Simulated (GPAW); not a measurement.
The system is SiO2.

```
CELL_PARAMETERS angstrom
5.06052 0.00000 0.00000
-2.53026 4.38254 0.00000
0.00000 0.00000 5.54135
ATOMIC_POSITIONS crystal
Si 0.50000 0.00000 0.00000
Si 0.50000 0.50000 0.66667
Si 0.00000 0.50000 0.33333
O 0.20861 0.79139 0.16667
O 0.20861 0.41721 0.50000
O 0.41721 0.20861 0.83333
O 0.79139 0.20861 0.16667
O 0.79139 0.58279 0.50000
O 0.58279 0.79139 0.83333
```

The cell comes from a database or a generator and needn't be the stable form of this composition.

* Program: GPAW 26.7.0
* Task: relaxation of cell and atoms
* Functional: PBEsol
* Dispersion: D4
* Potentials or basis: PAW data sets generated in the run's folder for this functional
* Cutoff: 800 eV
* Basis: pw
* k mesh: 4 × 4 × 3
* Occupations: fermi-dirac, width 0.05 eV
* Spin: no spin polarisation

At the start: pressure 5.4 GPa; volume 13.66 Å³/atom.

**Question.** How do energy, volume and symmetry change on relaxing?

**Answer.** Over 5 steps the energy falls by 7.5 meV/atom and the volume is 13.98 Å³/atom (+2.4 %); space group P6_422 (No. 181, to 0.05 Å).

Step by step:
```tsv
step	energy change (eV)	largest force (eV/Å)	pressure (GPa)	volume (Å³)
1	0.0000	0.3507	5.36	122.90
2	-0.0180	0.2819	4.61	123.16
3	-0.0597	0.0557	1.02	124.55
4	-0.0603	0.0563	0.94	124.62
5	-0.0671	0.0145	-0.09	125.86
```

Final structure:
```yaml
crystal:
  lattice:
    - [5.09981, -0.00001, 0.00000]
    - [-2.54992, 4.41657, 0.00000]
    - [0.00000, 0.00000, 5.58779]
  atoms:
    - { symbol: Si, position: [0.50000, 0.00000, 0.00000] }
    - { symbol: Si, position: [0.50000, 0.50000, 0.66666] }
    - { symbol: Si, position: [0.00000, 0.50000, 0.33333] }
    - { symbol: O, position: [0.20668, 0.79334, 0.16666] }
    - { symbol: O, position: [0.20666, 0.41332, 0.50000] }
    - { symbol: O, position: [0.41334, 0.20666, 0.83334] }
    - { symbol: O, position: [0.79332, 0.20666, 0.16666] }
    - { symbol: O, position: [0.79334, 0.58668, 0.50000] }
    - { symbol: O, position: [0.58666, 0.79334, 0.83334] }
```

Caveat: the k mesh is coarse; the real-space grid changes only in steps as the cell moves.

Cost: the PBEsol+D4 cell relaxation behind this (9 atoms in its input) took 8.9 min of wall time on one thread of Arm Neoverse V1. The host was shared, so the time is rough.
